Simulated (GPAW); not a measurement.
TiC:

```
CELL_PARAMETERS angstrom
0.00000 2.16572 2.16572
2.16572 0.00000 2.16572
2.16572 2.16572 0.00000
ATOMIC_POSITIONS crystal
Ti 0.00000 0.00000 0.00000
C 0.50000 0.50000 0.50000
```

The cell is a database's computed one.

```yaml
Program: GPAW 26.7.0
Task: relaxation of cell and atoms
Functional: PBEsol
Dispersion: D3(BJ)
Potentials_or_basis: PAW data sets generated in the run's folder for this functional
Cutoff: 800 eV
Basis: pw
k_mesh: 11 × 11 × 11
Occupations: fermi-dirac, width 0.05 eV
Spin: no spin polarisation
```

At the start: pressure -12.4 GPa; volume 10.16 Å³/atom.

**Question.** Where does the relaxation end?

**Answer.** Over 4 steps the energy falls by 17.5 meV/atom and the volume is 9.68 Å³/atom (-4.7 %); space group Fm-3m (No. 225, to 0.05 Å).

The path:
| step | energy change (eV) | largest force (eV/Å) | pressure (GPa) | volume (Å³) |
| --- | --- | --- | --- | --- |
| 1 | 0.0000 | 0.0000 | -12.38 | 20.32 |
| 2 | -0.0208 | 0.0000 | -8.32 | 19.98 |
| 3 | -0.0349 | 0.0000 | 0.45 | 19.33 |
| 4 | -0.0350 | 0.0000 | -0.01 | 19.36 |

Final structure:
```
Ti C
1.0
     0.00000    2.13133    2.13133
     2.13133    0.00000    2.13133
     2.13133    2.13133    0.00000
Ti C
1 1
Direct
  0.00000 0.00000 0.00000
  0.50000 0.50000 0.50000
```

Caveat: the real-space grid changes only in steps as the cell moves; pairwise dispersion overbinds metals, which lowers pressure and volume.

Run time: the PBEsol+D3(BJ) cell relaxation behind this (2 atoms in its input) took 63 s of wall time on one thread of Arm Neoverse V1. The host was shared, so the time is rough.
